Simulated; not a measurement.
## Mg₃P₂O₈ — ²⁵Mg NMR of the central transition

Cell: a refined structure from the COD, ions relaxed with PBE at fixed cell.

```
Mg P O
1.0
     5.07100    0.00000    0.00000
     0.00000    8.28200    0.00000
    -4.53995    0.00000    7.57541
Mg P O
6 4 16
Direct
  0.48934 0.14283 0.39217
  0.51066 0.64283 0.10783
  0.51066 0.85717 0.60783
  0.48934 0.35717 0.89217
  0.50000 0.00000 0.00000
  0.50000 0.50000 0.50000
  0.83867 0.19478 0.80192
  0.16133 0.69478 0.69808
  0.16133 0.80522 0.19808
  0.83867 0.30522 0.30192
  0.76616 0.14489 0.94551
  0.23384 0.64489 0.55449
  0.23384 0.85511 0.05449
  0.76616 0.35511 0.44551
  0.18777 0.19786 0.87635
  0.81223 0.69786 0.62365
  0.81223 0.80214 0.12365
  0.18777 0.30214 0.37635
  0.68473 0.36438 0.74052
  0.31527 0.86438 0.75948
  0.31527 0.63562 0.25948
  0.68473 0.13562 0.24052
  0.69191 0.07450 0.64508
  0.30809 0.57450 0.85492
  0.30809 0.92550 0.35492
  0.69191 0.42550 0.14508
```

Sites (sets of like atoms) are named by element and the number of their first atom in this list.

The numbers come from a DFT calculation (PBE, plane waves and PAW, scalar-relativistic, 420 eV cutoff, Γ-centred 5×3×3 k-points, Fermi–Dirac smearing 0.02 eV).

²⁵Mg has I = 5/2 and Q = 199.4 mb (Pyykkö 2018); at 11.7 T its Larmor frequency is ν₀ = 30.5 MHz. Only the quadrupole interaction is simulated: positions count from each site's isotropic chemical shift, and J coupling is left out, as are shift anisotropy and dipolar coupling, which fast spinning averages.

(1) What does the ²⁵Mg spectrum (fast magic-angle spinning) show for each site?

## Answers

(1) 

| site | first shell | C_Q (MHz) | η | P_Q (MHz) | δ_QIS (ppm) | breadth (kHz) |
| --- | --- | --- | --- | --- | --- | --- |
| Mg1 | 5 O at 1.97–2.15 Å | 7.20 | 0.10 | 7.21 | -335 | 22.5 |
| Mg5 | 6 O at 2.04–2.15 Å | -5.50 | 0.21 | 5.54 | -198 | 13.7 |

δ_QIS = −(ν_Q²/30ν₀²)[I(I+1) − 3/4](1 + η²/3) × 10⁶ ppm with ν_Q = 3|C_Q|/[2I(2I−1)]; it falls as 1/B₀² in ppm, and the breadth as 1/B₀ in kHz.

The broadest static pattern spans 58 kHz. The table holds for spinning faster than that; slower spinning leaves sidebands.

The relaxation (5 steps) took 2.6 min of wall time (2.6 min of CPU time) and 0.85 GiB at its peak, on 1 thread of Arm Neoverse V2 (aarch64; 8 cores open to the job, memory cap 3.0 GiB, no GPU), a shared host with a load of 0.6 a core.
